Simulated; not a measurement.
**BaAs2Pd2: further runs on the relaxed cell**

Aim: for BaAs2Pd2, relax it again with other functionals.

Method: DFT PBE, scalar-relativistic, plane waves, PAW.

3 further runs of the same task are left out: 2 that didn't finish, 1 set aside as unsound or not needed.

**Experimental background.**

“Superconductivity at 3.85 K in BaPd2As2 with the ThCr2Si2-type structure”, 2015, arxiv:1512.06340 reports, for a bulk crystal of BaAs2Pd2 at 300 K: lattice constant a 4.489 ± 0.002 Å; lattice constant c 10.322 ± 0.003 Å.

How close the calculation comes is told below.

**1. The starting structure**

The structure is tetragonal, space group I4/mmm (No. 139). Conventional cell: a = 4.523 Å, b = 4.523 Å, c = 10.623 Å, α = 90.00°, β = 90.00°, γ = 90.00°. Around Ba (site symmetry 4/mmm) lie 10 As at 3.49 to 3.92 Å and 8 Pd at 3.49 Å. Around As (site symmetry 4mm) lie 4 Pd at 2.59 Å and 1 As at 2.78 Å and 4 Ba at 3.49 Å. Around Pd (site symmetry -4m2) lie 4 As at 2.59 Å.

As a file:

```cif
data_structure
_symmetry_space_group_name_H-M 'I4/mmm'
_symmetry_Int_Tables_number 139
_cell_length_a 4.5227
_cell_length_b 4.5227
_cell_length_c 10.6230
_cell_angle_alpha 90.000
_cell_angle_beta 90.000
_cell_angle_gamma 90.000
_cell_volume 217.29
loop_
_atom_site_label
_atom_site_type_symbol
_atom_site_symmetry_multiplicity
_atom_site_Wyckoff_symbol
_atom_site_fract_x
_atom_site_fract_y
_atom_site_fract_z
_atom_site_occupancy
Ba1 Ba 2 a 0.00000 0.00000 0.00000 1
As1 As 4 e 0.50000 0.50000 0.13082 1
Pd1 Pd 4 d 0.50000 0.00000 0.25000 1
```

It goes back to an entry of the Materials Project.

It is the result of an earlier relaxation at this level (volume 21.73 Å³/atom; gap on the mesh: none (metal)).

**2. The cell under LDA**

input.yaml

```yaml
crystal:
  lattice:
    - [-2.2613265342, 2.2613265342, 5.3114930052]
    - [2.2613265342, -2.2613265342, 5.3114930052]
    - [2.2613265342, 2.2613265342, -5.3114930052]
  atoms:
    - { symbol: Ba, position: [0.0, 0.0, 0.0] }
    - { symbol: As, position: [0.6308158388, 0.6308158388, 0.0] }
    - { symbol: As, position: [0.3691841612, 0.3691841612, 0.0] }
    - { symbol: Pd, position: [0.25, 0.75, 0.5] }
    - { symbol: Pd, position: [0.75, 0.25, 0.5] }
basis:
  ecutwfc: 420
kpoints:
  mp_grid: { grid: [12, 12, 12] }
hamiltonian:
  xc: lda
scf:
  occupations: { method: gaussian, width: 0.1 }
output:
  forces: true
  stress: true
  eigenvalues: true
relax:
  adjacent_minimum: "off"
  f_tol: 0.005
  max_steps: 50
  cell: { stress_tol: 0.05 }
```

On the command line:

```sh
dft run input.yaml --threads 2 --pin off --max-ram 5120MiB --backend cpu --events-out ev --progress --plain --runs-dir out
```

What it wrote:

```text
Warning: RAYON_NUM_THREADS=2 ignored (pool sized by the plan → 2); use --threads N
Engine: dft, aarch64-unknown-linux-gnu
Pseudopotentials: kind: paw
Pseudopotential: Ba, paw, valence charge 10, recommended cutoff 420 eV (normal), Ba.paw
Pseudopotential: As, paw, valence charge 15, recommended cutoff 420 eV (normal), As.paw
Pseudopotential: Pd, paw, valence charge 18, recommended cutoff 420 eV (normal), Pd.paw
Functional definition: SPW92
  exchange = slater_x
  correlation = pw_c
Crystal: 5 atoms, lattice volume = 108.643 Å³
Basis set: ecut = 420 eV, 2121 PW (Γ)
Bands: 46, of which v1, the nominal top of the filled ones, is band 38 counted from 1 (37 counted from 0)
Symmetry: 16 space group operations
Space group: I4/mmm (ITA 139), of the structure as read, at distance tolerance 4.8e-5 Å
k-points: 163 of 1728
Non-local potential: Ba, projectors of the file, l = 0: 3, l = 1: 2, l = 2: 2, l = 3: 2
Non-local potential: As, projectors of the file, l = 0: 2, l = 1: 2, l = 2: 3, l = 3: 1
Non-local potential: Pd, projectors of the file, l = 0: 2, l = 1: 2, l = 2: 2, l = 3: 1
PAW form: soft (Blöchl's): semilocal exchange-correlation on the pseudo side does not see the compensation charge
PAW frozen core: Ba, regenerated for the run's functional, and the local potential with it (the file was generated under x = pbe(κ = 0.804, μ = 0.2195149727645171), c = pbe(β = 0.06672455060314922))
PAW frozen core: As, regenerated for the run's functional, and the local potential with it (the file was generated under x = pbe(κ = 0.804, μ = 0.2195149727645171), c = pbe(β = 0.06672455060314922))
PAW frozen core: Pd, regenerated for the run's functional, and the local potential with it (the file was generated under x = pbe(κ = 0.804, μ = 0.2195149727645171), c = pbe(β = 0.06672455060314922))
PAW one-centre angular grid: Ba, 194 points (default); XC on 64 Gauss nodes
PAW one-centre angular grid: As, 590 points (default); XC on 64 Gauss nodes
PAW one-centre angular grid: Pd, 590 points (default); XC on 64 Gauss nodes
Initial density: superposition of atomic densities (neutral atoms: chi_scale 0, normalization atom), corrected by the library's trained network
Initial wavefunctions: pseudopotential atomic-orbital guess
Functional: x = slater, c = lda
SCF iter   1: F=—  HF=-29019.922892 eV  |F-HF|=—  |Δ(HF+E_count)|=         —  Δρ=6.06e-3  dr2=2.64e-2  ethr=1.77e-3  ⟨swp⟩=7.7  Hψ=30807  notcnv=0  defer=49
preconditioner: auto → Kerker (q_TF=auto, 2.571 Å⁻¹)  [metal: Δε(μ)=0.001 eV  Ē_g=8.667 eV  σ=0.100 eV  W_gap=0.01  n_scr=32 (ndim 8)  ℏωp=22.0 eV  f_vac=0.002  D(μ)=2.30/eV (n_scr^D=10)]
SCF iter   2: F=—  HF=-29019.917449 eV  |F-HF|=—  |Δ(HF+E_count)|=   5.44e-3  Δρ=2.93e-3  dr2=5.97e-3  ethr=3.48e-5  ⟨swp⟩=2.1  Hψ=14476  notcnv=0  defer=81
SCF iter   3: F=—  HF=-29019.916044 eV  |F-HF|=—  |Δ(HF+E_count)|=   1.40e-3  Δρ=7.12e-4  dr2=8.84e-4  ethr=7.86e-6  ⟨swp⟩=2.0  Hψ=9786  notcnv=0  defer=81
SCF iter   4: F=—  HF=-29019.915879 eV  |F-HF|=—  |Δ(HF+E_count)|=   1.65e-4  Δρ=2.53e-4  dr2=1.68e-4  ethr=1.16e-6  ⟨swp⟩=2.7  Hψ=12821  notcnv=0  defer=81
SCF iter   5: F=—  HF=-29019.915835 eV  |F-HF|=—  |Δ(HF+E_count)|=   4.39e-5  Δρ=8.24e-5  dr2=1.79e-5  ethr=2.21e-7  ⟨swp⟩=2.0  Hψ=12309  notcnv=0  defer=81
SCF iter   6: F=—  HF=-29019.915896 eV  |F-HF|=—  |Δ(HF+E_count)|=   6.09e-5  Δρ=2.78e-5  dr2=1.50e-6  ethr=2.35e-8  ⟨swp⟩=2.0  Hψ=12298  notcnv=0  defer=81
SCF iter   7: F=—  HF=-29019.915896 eV  |F-HF|=—  |Δ(HF+E_count)|=   3.24e-7  Δρ=8.47e-6  dr2=1.21e-7  ethr=1.97e-9  ⟨swp⟩=2.0  Hψ=12900  notcnv=0  defer=81
SCF iter   8: F=-29019.915896 eV  HF=-29019.915896 eV  |F-HF|=1.68e-8  |Δ(HF+E_count)|=   2.18e-8  Δρ=2.91e-6  dr2=2.37e-8  ethr=1.32e-10  ⟨swp⟩=9.4  Hψ=34001  notcnv=0
SCF 1 converged in 8 iterations: F = -29019.915896 eV  dr2 = 2.37e-8
relax step   1: F+E_penalty+E_count = -29019.91589576 eV  Δ(F+E_penalty+E_count) = +0.000e0 eV  max|allowed force component| = 3.835e-1 eV/Å  Δτ_max = 0.0000 Å  P = -6.887 GPa  Ω = 108.643 Å³  (8 SCF iters, dr2 threshold 1.00e-7 eV, accepted)
Crystal: 5 atoms, lattice volume = 96.674 Å³
Basis set: ecut = 420 eV, 1865 PW (Γ)
Initial density: handed on by an earlier stage of this run
Initial wavefunctions: those handed on with the density
iter 1 solved again at ethr=1.73e-3 eV; its pass at ethr=3.10e-3 eV (dr2=1.31e0 eV) is discarded
SCF iter   1: F=—  HF=-29020.311106 eV  |F-HF|=—  |Δ(HF+E_count)|=         —  Δρ=2.34e-2  dr2=1.32e0  ethr=1.73e-3  ⟨swp⟩=1.3  Hψ=41155  notcnv=0
preconditioner: auto → Kerker (q_TF=auto, 2.621 Å⁻¹)  [metal: Δε(μ)=0.012 eV  Ē_g=9.082 eV  σ=0.100 eV  W_gap=0.07  n_scr=32 (ndim 8)  ℏωp=23.3 eV  f_vac=0.000  D(μ)=2.06/eV (n_scr^D=10)]
SCF iter   2: F=—  HF=-29020.154349 eV  |F-HF|=—  |Δ(HF+E_count)|=   1.57e-1  Δρ=1.11e-2  dr2=3.96e-1  ethr=1.73e-3  ⟨swp⟩=2.1  Hψ=9961  notcnv=0  defer=1
SCF iter   3: F=—  HF=-29020.080479 eV  |F-HF|=—  |Δ(HF+E_count)|=   7.39e-2  Δρ=2.95e-3  dr2=3.89e-2  ethr=5.21e-4  ⟨swp⟩=3.0  Hψ=14264  notcnv=0  defer=61
SCF iter   4: F=—  HF=-29020.070909 eV  |F-HF|=—  |Δ(HF+E_count)|=   9.57e-3  Δρ=8.57e-4  dr2=1.57e-3  ethr=5.12e-5  ⟨swp⟩=2.0  Hψ=11195  notcnv=0  defer=130
SCF iter   5: F=—  HF=-29020.070545 eV  |F-HF|=—  |Δ(HF+E_count)|=   3.64e-4  Δρ=3.04e-4  dr2=1.11e-4  ethr=2.06e-6  ⟨swp⟩=2.0  Hψ=12600  notcnv=0  defer=130
SCF iter   6: F=—  HF=-29020.070448 eV  |F-HF|=—  |Δ(HF+E_count)|=   9.76e-5  Δρ=1.45e-4  dr2=2.57e-5  ethr=1.46e-7  ⟨swp⟩=2.0  Hψ=12848  notcnv=0  defer=136
SCF iter   7: F=—  HF=-29020.070441 eV  |F-HF|=—  |Δ(HF+E_count)|=   6.56e-6  Δρ=2.93e-5  dr2=1.08e-6  ethr=3.39e-8  ⟨swp⟩=2.0  Hψ=10892  notcnv=0  defer=136
SCF iter   8: F=-29020.070441 eV  HF=-29020.070441 eV  |F-HF|=7.09e-9  |Δ(HF+E_count)|=   2.73e-7  Δρ=4.87e-6  dr2=2.70e-8  ethr=6.58e-10  ⟨swp⟩=10.8  Hψ=38128  notcnv=0
SCF 2 converged in 8 iterations: F = -29020.070441 eV  dr2 = 2.70e-8
relax step   2: F+E_penalty+E_count = -29020.07044088 eV  Δ(F+E_penalty+E_count) = -1.545e-1 eV  max|allowed force component| = 1.970e-1 eV/Å  Δτ_max = 0.0193 Å  P = +3.886 GPa  Ω = 96.674 Å³  energy of the carried Pulay correction = +1.595e-3 eV  (8 SCF iters, dr2 threshold 5.00e-7 eV, accepted)
Crystal: 5 atoms, lattice volume = 100.684 Å³
Basis set: ecut = 420 eV, 1985 PW (Γ)
iter 1 solved again at ethr=2.13e-4 eV; its pass at ethr=3.10e-3 eV (dr2=1.62e-1 eV) is discarded
SCF iter   1: F=—  HF=-29020.141578 eV  |F-HF|=—  |Δ(HF+E_count)|=         —  Δρ=7.94e-3  dr2=1.63e-1  ethr=2.13e-4  ⟨swp⟩=1.8  Hψ=41023  notcnv=0
preconditioner: auto → Kerker (q_TF=auto, 2.603 Å⁻¹)  [metal: Δε(μ)=0.013 eV  Ē_g=9.159 eV  σ=0.100 eV  W_gap=0.07  n_scr=32 (ndim 8)  ℏωp=22.8 eV  f_vac=0.000  D(μ)=2.22/eV (n_scr^D=10)]
SCF iter   2: F=—  HF=-29020.120908 eV  |F-HF|=—  |Δ(HF+E_count)|=   2.07e-2  Δρ=3.85e-3  dr2=5.18e-2  ethr=2.13e-4  ⟨swp⟩=1.6  Hψ=8300  notcnv=0
SCF iter   3: F=—  HF=-29020.110639 eV  |F-HF|=—  |Δ(HF+E_count)|=   1.03e-2  Δρ=1.04e-3  dr2=5.25e-3  ethr=6.81e-5  ⟨swp⟩=1.9  Hψ=10483  notcnv=0
SCF iter   4: F=—  HF=-29020.109373 eV  |F-HF|=—  |Δ(HF+E_count)|=   1.27e-3  Δρ=3.62e-4  dr2=2.79e-4  ethr=6.91e-6  ⟨swp⟩=2.0  Hψ=10702  notcnv=0
SCF iter   5: F=—  HF=-29020.109352 eV  |F-HF|=—  |Δ(HF+E_count)|=   2.04e-5  Δρ=1.07e-4  dr2=1.97e-5  ethr=3.66e-7  ⟨swp⟩=2.0  Hψ=13439  notcnv=0
SCF iter   6: F=—  HF=-29020.109332 eV  |F-HF|=—  |Δ(HF+E_count)|=   2.00e-5  Δρ=5.75e-5  dr2=4.58e-6  ethr=2.60e-8  ⟨swp⟩=2.0  Hψ=12788  notcnv=0
SCF iter   7: F=-29020.109331 eV  HF=-29020.109331 eV  |F-HF|=1.87e-7  |Δ(HF+E_count)|=   1.50e-6  Δρ=1.42e-5  dr2=3.12e-7  ethr=6.58e-10  ⟨swp⟩=6.1  Hψ=40193  notcnv=0
SCF 3 converged in 7 iterations: F = -29020.109331 eV  dr2 = 3.12e-7
relax step   3: F+E_penalty+E_count = -29020.10933064 eV  Δ(F+E_penalty+E_count) = -3.889e-2 eV  max|allowed force component| = 2.104e-2 eV/Å  Δτ_max = 0.0087 Å  P = -0.563 GPa  Ω = 100.684 Å³  energy of the carried Pulay correction = +1.040e-3 eV  (7 SCF iters, dr2 threshold 5.00e-7 eV, accepted)
[... 12 lines left out ...]
relax step   4: F+E_penalty+E_count = -29020.11043142 eV  Δ(F+E_penalty+E_count) = -1.101e-3 eV  max|allowed force component| = 6.513e-3 eV/Å  Δτ_max = 0.0010 Å  P = -0.040 GPa  Ω = 100.150 Å³  energy of the carried Pulay correction = +1.113e-3 eV  (6 SCF iters, dr2 threshold 5.00e-7 eV, accepted)
[... 11 lines left out ...]
relax step   5: F+E_penalty+E_count = -29020.11048000 eV  Δ(F+E_penalty+E_count) = -4.858e-5 eV  max|allowed force component| = 7.149e-3 eV/Å  Δτ_max = 0.0005 Å  P = +0.011 GPa  Ω = 100.085 Å³  energy of the carried Pulay correction = +1.122e-3 eV  (6 SCF iters, dr2 threshold 2.57e-8 eV, accepted)
[... 10 lines left out ...]
relax step   6: F+E_penalty+E_count = -29020.11049980 eV  Δ(F+E_penalty+E_count) = -1.980e-5 eV  max|allowed force component| = 1.920e-4 eV/Å  Δτ_max = 0.0011 Å  P = -0.000 GPa  Ω = 100.066 Å³  energy of the carried Pulay correction = +1.124e-3 eV  (6 SCF iters, dr2 threshold 3.19e-9 eV, accepted)
Initial wavefunctions: pseudopotential atomic-orbital guess (no wavefunctions were taken with the density)
iter 1 solved again at ethr=1.03e-6 eV; its pass at ethr=3.10e-3 eV (dr2=7.80e-4 eV) is discarded
SCF iter   1: F=—  HF=-29020.109263 eV  |F-HF|=—  |Δ(HF+E_count)|=         —  Δρ=6.56e-5  dr2=7.91e-7  ethr=1.03e-6  ⟨swp⟩=3.0  Hψ=48860  notcnv=0
eigensolver tolerance schedule: the retry pair's looser diagonalisation over-reported the residual by 985.72 of it (diagonalisation noise at 0.48 of the residual, at the tolerance the schedule requests for it); recorded, not acted on — ethr = c·dr2/N_el stays at c = 1.0e-1
SCF iter   2: F=—  HF=-29020.109323 eV  |F-HF|=—  |Δ(HF+E_count)|=   6.03e-5  Δρ=3.77e-5  dr2=4.65e-7  ethr=1.04e-9  ⟨swp⟩=3.6  Hψ=14757  notcnv=0
SCF iter   3: F=—  HF=-29020.109323 eV  |F-HF|=—  |Δ(HF+E_count)|=   4.61e-8  Δρ=1.51e-5  dr2=1.01e-7  ethr=6.11e-10  ⟨swp⟩=1.3  Hψ=8064  notcnv=0
SCF iter   4: F=—  HF=-29020.109323 eV  |F-HF|=—  |Δ(HF+E_count)|=   4.70e-8  Δρ=2.29e-6  dr2=4.27e-9  ethr=1.33e-10  ⟨swp⟩=2.1  Hψ=12256  notcnv=0
SCF iter   5: F=—  HF=-29020.109323 eV  |F-HF|=—  |Δ(HF+E_count)|=   1.15e-9  Δρ=7.49e-7  dr2=6.66e-10  ethr=5.62e-12  ⟨swp⟩=2.1  Hψ=12813  notcnv=0
SCF iter   6: F=-29020.109323 eV  HF=-29020.109323 eV  |F-HF|=3.64e-11  |Δ(HF+E_count)|=  1.89e-10  Δρ=1.19e-7  dr2=4.08e-11  ethr=1.00e-12  ⟨swp⟩=4.1  Hψ=34354  notcnv=0
SCF 7 converged in 6 iterations: F = -29020.109323 eV  dr2 = 4.08e-11
relax step   7: F+E_penalty+E_count = -29020.10932328 eV  Δ(F+E_penalty+E_count) = +1.177e-3 eV  max|allowed force component| = 1.086e-4 eV/Å  Δτ_max = 0.0000 Å  P = +0.003 GPa  Ω = 100.066 Å³  stress off target by 3.72e-3 GPa  SCF on the basis re-selected at this cell (its energy is not comparable with the rows above)  (6 SCF iters)
basis re-selected at this cell: Δ(F+E_penalty+E_count) = +1.177e-3 eV, ΔP = +0.003 GPa vs the last step (what re-selecting the basis moved, of the pressure what is left beyond the Pulay correction that the steps carried, after the strain that the cell walked since its last selection, with what the two solves' SCF thresholds leave and, on support functions, any second-order correction that the steps lacked; it is no measure of the basis error at this ecutwfc). This SCF's stress stands 3.72e-3 GPa from its target on what of the cell is left free (relax.cell.stress_tol is 5.00e-2 GPa) and its largest allowed force component is 1.09e-4 eV/Å (relax.f_tol is 5.00e-3 eV/Å): within both
SCF converged after 6 iterations
Free energy (F): -29020.109323 eV
Harris-Foulkes:  -29020.109323 eV  (|F-HF|=3.64e-11)
Internal energy: -29020.098046 eV  (E = F + TS)
E sigma→0 (E₀):  -29020.103685 eV
Entropy (-TS):   -0.011277 eV (-2.255 meV/atom)
Fermi energy:    14.250917 eV
--- Per-component energies (eV) ---
  E_band       = -836.517804
  E_kinetic    = 1412.318805
  E_local      = -8939.263770  (includes V_loc(G=0)·N_el)
  E_nonlocal   = -821.656562
  E_hartree    = 4244.795054
  E_xc         = -664.268187
  E_vxc        = -723.118589  (∫ρ·V_xc dr)
  E_paw        = -15814.281236  (= ΣΔE_a)
  E_vpaw       = -254.388631  (= ΣTr[D̂ρ^β])
  E_aug_tail   = 0.000403  (compensation charges beyond the density's cutoff)
  E_ewald      = -8443.536997
  E_core_change = 5.794443  (= ΣΔE_core)
  E_smearing   = -0.011277  (= −TS)
  E_closure    = -0.000000  (closes the sum)
  Σ components = -29020.109323   (vs F -29020.109323, Δ=0.00e0)
--- Forces (eV/Å), atoms counted from 1 ---
  atom   1  Ba    -0.00000000    -0.00000000     0.00000000
  atom   2  As     0.00000000     0.00000000     0.00010865
  atom   3  As     0.00000000     0.00000000    -0.00010865
  atom   4  Pd    -0.00000000     0.00000000     0.00000000
  atom   5  Pd    -0.00000000     0.00000000     0.00000000
  max |Σ_I F_I| component: 1.73e-17 eV/Å
--- Stress (GPa, compression-positive) ---
        0.003717       0.000000      -0.000000
        0.000000       0.003717       0.000000
       -0.000000       0.000000       0.002161
  P = ⅓ Tr σ = 0.0032 GPa (0.032 kbar)
--- Band table (eV; the first three rows and the last of 163) ---
  k-point 0: bands = ["-70.1524", "-70.1458", "-35.9919", "-35.9919", "-35.9789", "-35.9682", "-35.9389", "-35.9389", "-21.7205", "-21.6839", "-21.6839", "-21.6673", "-21.6671", "-21.6671", "-21.6119", "-21.6116", "-21.6068", "-21.6041", "-12.8314", "1.6522", "1.6825", "1.9091", "1.9091", "3.7872", "8.0609", "9.6382", "9.6382", "10.0335", "10.7733", "10.7733", "10.9529", "11.6456", "11.9623", "12.0113", "12.6025", "12.6025", "12.8680", "14.6815", "15.0025", "15.0025", "17.0348", "17.6259", "18.4433", "18.5196", "19.0679", "20.7620"]
  k-point 1: bands = ["-70.1522", "-70.1460", "-35.9923", "-35.9880", "-35.9785", "-35.9685", "-35.9429", "-35.9386", "-21.7205", "-21.6840", "-21.6840", "-21.6674", "-21.6673", "-21.6671", "-21.6119", "-21.6115", "-21.6067", "-21.6041", "-12.8279", "1.3702", "1.6978", "1.8858", "2.2560", "3.7737", "8.1645", "9.4532", "9.6937", "10.1405", "10.5034", "10.6628", "11.2683", "11.6070", "11.8780", "11.9742", "12.1589", "12.6500", "13.1546", "14.2769", "14.6226", "15.6576", "17.3329", "18.0191", "18.1916", "18.8407", "19.2278", "19.7588"]
  k-point 2: bands = ["-70.1516", "-70.1466", "-35.9935", "-35.9775", "-35.9774", "-35.9694", "-35.9538", "-35.9377", "-21.7205", "-21.6844", "-21.6841", "-21.6676", "-21.6675", "-21.6672", "-21.6119", "-21.6112", "-21.6066", "-21.6042", "-12.8187", "1.1176", "1.7354", "1.8229", "2.6633", "3.7458", "8.3695", "9.1928", "9.8456", "10.2598", "10.2849", "10.3417", "11.5254", "11.5673", "11.6774", "11.7431", "11.8483", "12.7715", "13.3230", "13.9537", "14.1335", "16.6720", "17.5420", "17.8184", "18.4510", "19.0179", "19.0847", "20.0324"]
  k-point 162: bands = ["-70.1524", "-70.1458", "-35.9919", "-35.9919", "-35.9789", "-35.9682", "-35.9389", "-35.9389", "-21.7205", "-21.6840", "-21.6840", "-21.6673", "-21.6670", "-21.6670", "-21.6133", "-21.6102", "-21.6058", "-21.6050", "-12.8266", "1.0721", "1.9234", "1.9234", "2.2436", "3.7172", "8.5677", "9.4908", "9.4908", "10.0527", "10.2482", "10.4867", "10.4867", "11.1943", "11.9635", "12.8679", "13.0065", "13.0065", "14.4121", "14.8837", "15.3392", "16.5661", "16.5661", "17.0667", "18.2070", "18.3863", "19.1133", "19.1133"]
--- Relaxed structure (6 steps of the walk, 6 accepted, 1 SCFs on fresh bases) ---
  F+E_penalty+E_count = -29020.10932328 eV   max|allowed force component| = 1.086e-4 eV/Å   (the final SCF, on the basis selected at the relaxed cell)
  cell:  # Å, volume = 100.0660 Å³
    - [-2.2022211434325727, 2.2022211434325727, 5.1582761725341895]
    - [2.2022211434325727, -2.2022211434325727, 5.1582761725341895]
    - [2.2022211434325727, 2.2022211434325727, -5.1582761725341895]
  atoms:
    - { symbol: Ba, position: [-1.377835696500478e-19, -1.3778356965004786e-19, -8.084320361303182e-35] }
    - { symbol: As, position: [0.6295779305576661, 0.6295779305576661, 6.545239566847127e-36] }
    - { symbol: As, position: [0.37042206944233397, 0.37042206944233397, 3.4846094392781223e-35] }
    - { symbol: Pd, position: [0.25, 0.75, 0.5] }
    - { symbol: Pd, position: [0.75, 0.25, 0.5] }
```

Run time: 2.4 min. Hardware: 2 threads of Arm Neoverse V2, shared host; peak memory 0.84 GiB.

Step by step:

```csv
step,E - E(step 1) (eV/cell),largest force component (eV/Å),pressure (GPa),volume (Å³)
1,0.0000,0.3835,-6.89,108.64
2,-0.1545,0.1970,3.89,96.67
3,-0.1934,0.0210,-0.56,100.68
4,-0.1945,0.0065,-0.04,100.15
5,-0.1946,0.0071,0.01,100.08
6,-0.1946,0.0002,0.00,100.07
7,-0.1934,0.0001,0.00,100.07
```

Step 1 is the start. Step 7 repeats the geometry before it on a plane-wave basis chosen anew for that cell, so its energy need not be comparable with the rows above.

Lengths and angles in the start's conventional setting:

|  | before | after | change |
| --- | --- | --- | --- |
| a (Å) | 4.523 | 4.404 | -2.6 % |
| b (Å) | 4.523 | 4.404 | -2.6 % |
| c (Å) | 10.623 | 10.317 | -2.9 % |
| volume (Å³/atom) | 21.73 | 20.01 | -7.9 % |
| shortest distance (Å) | 2.592 | 2.528 | -2.4 % |
| space group (0.01 Å) | I4/mmm | I4/mmm | same |

Forces and stress were held to the start's 16 operations: a distortion of lower symmetry was not tested.

(Continued in part 2 of 2.)
